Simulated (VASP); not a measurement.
# CdH2O2 (C2/m) in VASP: a series of runs

The runs below take CdH2O2 through single point, with PBE+D3(BJ).

Everything below comes from runs of VASP 6.6.1. Logs are shortened: lines on timing, memory, paths and dates and some standing lists are left out, and cuts for length are marked.

## 1. The cell of the first run

Symmetry: C2/m, No. 12, monoclinic system. The conventional cell has a = 6.774 Å, b = 3.120 Å, c = 4.643 Å, α = 90.00°, β = 90.00°, γ = 90.00°. Around Cd (site symmetry 2/m) lie 6 O at 2.23 to 2.52 Å. H (site symmetry m) has 1 O at 0.97 Å as nearest neighbours. O (site symmetry m) has 1 H at 0.97 Å as nearest neighbours.

The cell comes from a database or a generator and needn't be the stable form of this composition.

## 2. Single point, PBE+D3(BJ) (strain -0.1125 x Voigt [1, -1, 0, 0, 0, 0], atoms carried along)

INCAR reads:

```
PREC = Accurate ; ENCUT = 520
EDIFF = 1E-7 ; ISMEAR = 0
SIGMA = 0.05 ; LREAL = F
LASPH = T ; NELM = 100
ALGO = Fast ; ISIF = 2
LWAVE = F ; LCHARG = F
GGA = PE ; IVDW = 12
NBANDS = 21
```

KPOINTS reads:

```
Automatic mesh
0
Gamma
  9 9 6
```

POSCAR reads:

```
CdH2O2
1.0
    3.1200292937      0.0000000000      0.0000000000
   -1.5600146469      3.3870449574      0.0000000000
    0.0000000000      0.0000000000      4.6429792900
Cd H O
1 2 2
Direct
    0.0000000000      0.0000000000      0.0000000000
    0.6666666667      0.3333333333      0.5509607200
    0.3333333333      0.6666666667      0.4490392800
    0.6666666667      0.3333333333      0.7593720000
    0.3333333333      0.6666666667      0.2406280000
```

Potentials or basis: VASP PAW PBE potentials, release 64 (Cd, H, O).

On the command line:

```sh
$ cat potpaw_PBE.64/Cd/POTCAR potpaw_PBE.64/H/POTCAR potpaw_PBE.64/O/POTCAR > POTCAR
$ mpirun -np 1 vasp_std > vasp.out
```

OUTCAR:

```text
PREC = Accurate
   ENCUT = 520
   EDIFF = 1E-7
   ISMEAR = 0
   LREAL = F
   LASPH = T
   NELM = 100
   ISIF = 2
   GGA = PE
   IVDW = 12
 IVDW          = 12

 ion  position               nearest neighbor table
   1  0.000  0.000  0.000-   4 2.23   5 2.23   4 2.23   5 2.23   4 2.52   5 2.52
   2  0.667  0.333  0.551-   4 0.97
   3  0.333  0.667  0.449-   5 0.97
   4  0.667  0.333  0.759-   2 0.97   1 2.23   1 2.23   1 2.52
   5  0.333  0.667  0.241-   3 0.97   1 2.23   1 2.23   1 2.52

  LATTYP: Found a base centered orthorhombic cell.
 ALAT       =     3.1200292937
 B/A-ratio  =     2.1711622799
 C/A-ratio  =     1.4881204158

  Lattice vectors:

 A1 = (   1.5600146469,  -3.3870449574,   0.0000000000)
 A2 = (   1.5600146468,   3.3870449574,   0.0000000000)
 A3 = (   0.0000000000,   0.0000000000,   4.6429792900)

Analysis of symmetry for initial positions (statically):
=====================================================================
 Subroutine PRICEL returns:
 Original cell was already a primitive cell.

 Routine SETGRP: Setting up the symmetry group for a
 base centered orthorhombic supercell.

 Subroutine GETGRP returns: Found  4 space group operations
 (whereof  4 operations were pure point group operations)
 out of a pool of  8 trial point group operations.

The static configuration has the point symmetry C_2h.

Analysis of symmetry for dynamics (positions and initial velocities):
=====================================================================
 Subroutine PRICEL returns:
 Original cell was already a primitive cell.

 Routine SETGRP: Setting up the symmetry group for a
 base centered orthorhombic supercell.

 Subroutine GETGRP returns: Found  4 space group operations
 (whereof  4 operations were pure point group operations)
 out of a pool of  8 trial point group operations.

The dynamic configuration has the point symmetry C_2h.

 Subroutine INISYM returns: Found  4 space group operations
 (whereof  4 operations are pure point group operations),
 and found     1 'primitive' translations

----------------------------------------------------------------------------------------

                                     Primitive cell

  volume of cell :      49.0655

  direct lattice vectors                    reciprocal lattice vectors
     3.120029294  0.000000000  0.000000000     0.320509811  0.147621306  0.000000000
    -1.560014647  3.387044957  0.000000000     0.000000000  0.295242612  0.000000000
     0.000000000  0.000000000  4.642979290     0.000000000  0.000000000  0.215378949

  length of vectors
     3.120029294  3.729037308  4.642979290     0.352871916  0.295242612  0.215378949

  position of ions in fractional coordinates (direct lattice)
     0.000000000  0.000000000  0.000000000
     0.666666667  0.333333333  0.550960720
     0.333333333  0.666666667  0.449039280
     0.666666667  0.333333333  0.759372000
     0.333333333  0.666666667  0.240628000

  ion indices of the primitive-cell ions
   primitive index   ion index
                 1           1
                 2           2
                 3           3
                 4           4
                 5           5

----------------------------------------------------------------------------------------

 KPOINTS: Automatic mesh

Automatic generation of k-mesh.
 Grid dimensions read from file:
 generate k-points for:    9    9    6

 Generating k-lattice:

  Cartesian coordinates                     Fractional coordinates (reciprocal lattice)
     0.035612201  0.016402367  0.000000000     0.111111111  0.000000000  0.000000000
     0.000000000  0.032804735  0.000000000     0.000000000  0.111111111  0.000000000
     0.000000000  0.000000000  0.035896492     0.000000000  0.000000000  0.166666667

  Length of vectors
     0.039207991  0.032804735  0.035896492

  Shift w.r.t. Gamma in fractional coordinates (k-lattice)
     0.000000000  0.000000000  0.000000000

 Subroutine IBZKPT returns following result:
 ===========================================

 Found    140 irreducible k-points:

 Following reciprocal coordinates:
            Coordinates               Weight
  0.000000  0.000000  0.000000      1.000000
  0.111111  0.000000  0.000000      4.000000
  0.222222  0.000000  0.000000      4.000000
  0.333333  0.000000  0.000000      4.000000
  0.444444  0.000000  0.000000      4.000000
  0.000000  0.111111  0.000000      2.000000
[... 16 lines left out ...]
  0.333333  0.333333  0.000000      2.000000
  0.000000  0.444444  0.000000      2.000000
 [... further k-points ...]
   k-points           NKPTS =    140   k-points in BZ     NKDIM =    140   number of bands    NBANDS=     21
   number of dos      NEDOS =    301   number of ions     NIONS =      5
   total plane-waves  NPLWV =  24192
   dimension x,y,z NGX =    24 NGY =   28 NGZ =   36
   dimension x,y,z NGXF=    48 NGYF=   56 NGZF=   72
   ions per type =               1   2   2
   NGX,Y,Z   is equivalent  to a cutoff of  12.79, 12.48, 12.89 a.u.
   NGXF,Y,Z  is equivalent  to a cutoff of  25.58, 24.97, 25.78 a.u.
 SYSTEM =  unknown system
   PREC   = accura    normal or accurate (medium, high low for compatibility)
   ISTART =      0    job   : 0-new  1-cont  2-samecut
   ICHARG =      2    charge: 1-file 2-atom 10-const
   ISPIN  =      1    spin polarized calculation?
   LNONCOLLINEAR =      F non collinear calculations
   LSORBIT =      F    spin-orbit coupling
   LASPH  =      T    aspherical Exc in radial PAW
   ENCUT  =  520.0 eV  38.22 Ry    6.18 a.u.   5.80  6.93  8.63*2*pi/ulx,y,z
   NELM   =    100;   NELMIN=  2; NELMDL= -5     # of ELM steps
   EDIFF  = 0.1E-06   stopping-criterion for ELM
   LREAL  =      F    real-space projection
   EDIFFG = 0.1E-05   stopping-criterion for IOM
   NSW    =      0    number of steps for IOM
   IBRION =     -1    ionic relax: 0-MD 1-quasi-New 2-CG
   NFREE  =      0    steps in history (QN), initial steepest desc. (CG)
   ISIF   =      2    stress and relaxation
   ISYM   =      2    0-nonsym 1-usesym 2-fastsym
   POTIM  = 0.5000    time-step for ionic-motion
   TEBEG  =    0.0;   TEEND  =   0.0 temperature during run
   PSTRESS=    0.0 pullay stress
   NELECT =      26.0000    total number of electrons
   NUPDOWN=      -1.0000    fix difference up-down
   EMIN   =  10.00;   EMAX   =-10.00  energy-range for DOS
   EFERMI =   0.00;   METHOD = LEGACY
   ISMEAR =     0;   SIGMA  =   0.05  broadening in eV -4-tet -1-fermi 0-gaus
   EFERMI_NEDOS =   21; number of points for ismear=-14 and -15
   IALGO  =     68    algorithm
   IMIX   =      4    mixing-type and parameters
     AMIX     =   0.40;   BMIX     =  1.00
     AMIX_MAG =   1.60;   BMIX_MAG =  1.00
  volume/ion in A,a.u.               =       9.81        66.22
  Fermi-wavevector in a.u.,A,eV,Ry     =   1.324770  2.503452 23.878437  1.755016
  Thomas-Fermi vector in A             =   2.454280
   LORBIT       =      0    0 simple, 1 ext, 2 COOP (PROOUT), +10 PAW based schemes
   GGA     = PE    functional components
   LHFCALC =     F    Hartree Fock is set to
   AEXX    =    0.0000 exact exchange contribution
   IVDW    =    12    specifies the selected vdW correction
   LEPSILON=     F    determine dielectric tensor
   LRPA    =     F    only Hartree local field effects (RPA)
 non-spin polarized calculation
 RMM-DIIS sequential band-by-band and
 Gauss-broadening in eV      SIGMA  =   0.05
  energy-cutoff  :      520.00
  volume of cell :       49.07
 maximum number of plane-waves:      1350
   NGX = 11   NGY = 13   NGZ = 17

 number of electron      26.0000003 magnetization

 Free energy of the ion-electron system (eV)
  ---------------------------------------------------
  ext. energy  EPLUGINS =         0.00000000
  ---------------------------------------------------
  free energy    TOTEN  =       -22.23532724 eV

  energy without entropy =      -22.23532724  energy(sigma->0) =      -22.23532724

 E-fermi :   0.7247     XC(G=0): -10.0036

 val. band max:        0.4496347750   @ k =   0.0000   0.4444   0.0000
 cond. band min:       1.8367814370   @ k =   0.0000   0.0000   0.0000
 fundamental gap:      1.3871466620
 Fermi energy:         0.7246957924

 k-point     1 :       0.0000    0.0000    0.0000
  band No.  band energies     occupation
      1     -18.5498      2.00000
      2     -17.5209      2.00000
      3      -7.7748      2.00000
      4      -6.5324      2.00000
      5      -6.2231      2.00000
      6      -5.7687      2.00000
[... 13 lines left out ...]
     20      15.4025      0.00000
     21      16.9810      0.00000

 k-point     2 :       0.1111    0.0000    0.0000
  band No.  band energies     occupation
      1     -18.4884      2.00000
      2     -17.5368      2.00000
      3      -7.6233      2.00000
      4      -6.4676      2.00000
      5      -6.3162      2.00000
      6      -5.7775      2.00000
[... 13 lines left out ...]
     20      15.6564      0.00000
     21      16.6793      0.00000

 k-point     3 :       0.2222    0.0000    0.0000
  band No.  band energies     occupation
      1     -18.3241      2.00000
      2     -17.5817      2.00000
      3      -7.2272      2.00000
      4      -6.5611      2.00000
      5      -6.2493      2.00000
      6      -5.8678      2.00000
[... 13 lines left out ...]
     20      14.9651      0.00000
     21      15.4938      0.00000

 k-point     4 :       0.3333    0.0000    0.0000
  band No.  band energies     occupation
      1     -18.1106      2.00000
      2     -17.6516      2.00000
      3      -7.0034      2.00000
      4      -6.4324      2.00000
      5      -6.1749      2.00000
      6      -6.0456      2.00000
[... 13 lines left out ...]
     20      13.6486      0.00000
     21      14.7018      0.00000

 k-point     5 :       0.4444    0.0000    0.0000
  band No.  band energies     occupation
      1     -17.9162      2.00000
      2     -17.7474      2.00000
      3      -7.0988      2.00000
      4      -6.3078      2.00000
      5      -6.1520      2.00000
      6      -5.8525      2.00000
[... 13 lines left out ...]
     20      13.3277      0.00000
     21      14.8338      0.00000

 k-point     6 :       0.0000    0.1111    0.0000
  band No.  band energies     occupation
      1     -18.5150      2.00000
      2     -17.5411      2.00000
      3      -7.7038      2.00000
      4      -6.4925      2.00000
      5      -6.1999      2.00000
      6      -5.7834      2.00000
[... 13 lines left out ...]
     20      15.5386      0.00000
     21      16.6733      0.00000

 k-point     7 :       0.1111    0.1111    0.0000
  band No.  band energies     occupation
      1     -18.4246      2.00000
      2     -17.5729      2.00000
      3      -7.4967      2.00000
      4      -6.4573      2.00000
      5      -6.2279      2.00000
      6      -5.8066      2.00000
[... 13 lines left out ...]
     20      15.5476      0.00000
     21      16.8249      0.00000
[... 291 lines left out ...]
      1     -18.2880      2.00000
      2     -17.6843      2.00000
      3      -7.2723      2.00000
      4      -6.2343      2.00000
      5      -6.0993      2.00000
      6      -5.8854      2.00000
[... 13 lines left out ...]
     20      16.2313      0.00000
     21      17.7332      0.00000

 k-point    21 :       0.1111    0.3333    0.0000
  band No.  band energies     occupation
      1     -18.1920      2.00000
      2     -17.7227      2.00000
      3      -7.0645      2.00000
      4      -6.4971      2.00000
      5      -5.9973      2.00000
      6      -5.8733      2.00000
[... 13 lines left out ...]
     20      15.5853      0.00000
     21      16.8908      0.00000

 k-point    22 :       0.2222    0.3333    0.0000
  band No.  band energies     occupation
      1     -18.0686      2.00000
      2     -17.7364      2.00000
      3      -6.9238      2.00000
      4      -6.6491      2.00000
      5      -5.9947      2.00000
      6      -5.9604      2.00000
[... 13 lines left out ...]
     20      14.0354      0.00000
     21      16.3685      0.00000

 k-point    23 :       0.3333    0.3333    0.0000
  band No.  band energies     occupation
      1     -17.9488      2.00000
      2     -17.7481      2.00000
      3      -7.1006      2.00000
      4      -6.3632      2.00000
      5      -6.1246      2.00000
      6      -5.9598      2.00000
[... 13 lines left out ...]
     20      12.8948      0.00000
     21      15.4826      0.00000

 k-point    24 :       0.0000    0.4444    0.0000
  band No.  band energies     occupation
      1     -18.1754      2.00000
      2     -17.7673      2.00000
      3      -7.0971      2.00000
      4      -6.0918      2.00000
      5      -6.0780      2.00000
      6      -5.9573      2.00000
[... 13 lines left out ...]
     20      16.3995      0.00000
     21      17.4682      0.00000

 [... further k-points ...]

------------------------ aborting loop because EDIFF is reached ----------------------------------------

 Edisp (eV)   -0.66209

 E8    (eV) :    -0.2241

  FORCE on cell =-STRESS in cart. coord.  units (eV):
  Direction    XX          YY          ZZ          XY          YZ          ZX
  --------------------------------------------------------------------------------------
  -------------------------------------------------------------------------------------
  Total       4.35682    -1.01642     1.33083     0.00000    -0.45430     0.00000
  in kB     142.26679   -33.19003    43.45663     0.00000   -14.83454     0.00000
  external pressure =       50.84 kB  Pullay stress =        0.00 kB

 VOLUME and BASIS-vectors are now :
 -----------------------------------------------------------------------------
  energy-cutoff  :      520.00
  volume of cell :       49.07
      direct lattice vectors                 reciprocal lattice vectors
     3.120029294  0.000000000  0.000000000     0.320509811  0.147621306  0.000000000
    -1.560014647  3.387044957  0.000000000     0.000000000  0.295242612  0.000000000
     0.000000000  0.000000000  4.642979290     0.000000000  0.000000000  0.215378949

 POSITION                                       TOTAL-FORCE (eV/Angst)
 -----------------------------------------------------------------------------------
      0.00000      0.00000      0.00000         0.000000      0.000000      0.000000
      1.56001      1.12901      2.55810         0.000000     -0.183457     -0.372899
     -0.00000      2.25803      2.08488        -0.000000      0.183457      0.372899
      1.56001      1.12901      3.52575        -0.000000      0.510240      0.051405
     -0.00000      2.25803      1.11723         0.000000     -0.510240     -0.051405
 -----------------------------------------------------------------------------------
    total drift:                                0.000000     -0.000000     -0.000000

  FREE ENERGIE OF THE ION-ELECTRON SYSTEM (eV)
  ---------------------------------------------------
  free  energy   TOTEN  =       -22.8974176379 eV

  energy  without entropy=      -22.8974176379  energy(sigma->0) =      -22.89741764
```

Wall time 75 s (1 thread of AMD EPYC 9R45 (Zen 5), shared host); peak memory 0.25 GiB.

Results:

```
Free energy                : -22.8974 eV
Pressure                   : 5.1 GPa
Largest force              : 0.513 eV/Å
Band gap on the k mesh     : 1.39 eV, indirect (least direct gap 1.74 eV)
Dispersion energy per atom : -0.132 eV
```

Forces in eV/Å, atoms in the order of the input:
```
Cd   0.000  0.000  0.000
H    0.000 -0.183 -0.373
H    0.000  0.183  0.373
O    0.000  0.510  0.051
O    0.000 -0.510 -0.051
```

Stress tensor (GPa, compression positive):
```
14.23  0.00  0.00
 0.00 -3.32 -1.48
 0.00 -1.48  4.35
```

Caveat: an odd mesh through Γ misses points on the zone boundary, where band edges often lie.

[end of part 1 of 2]
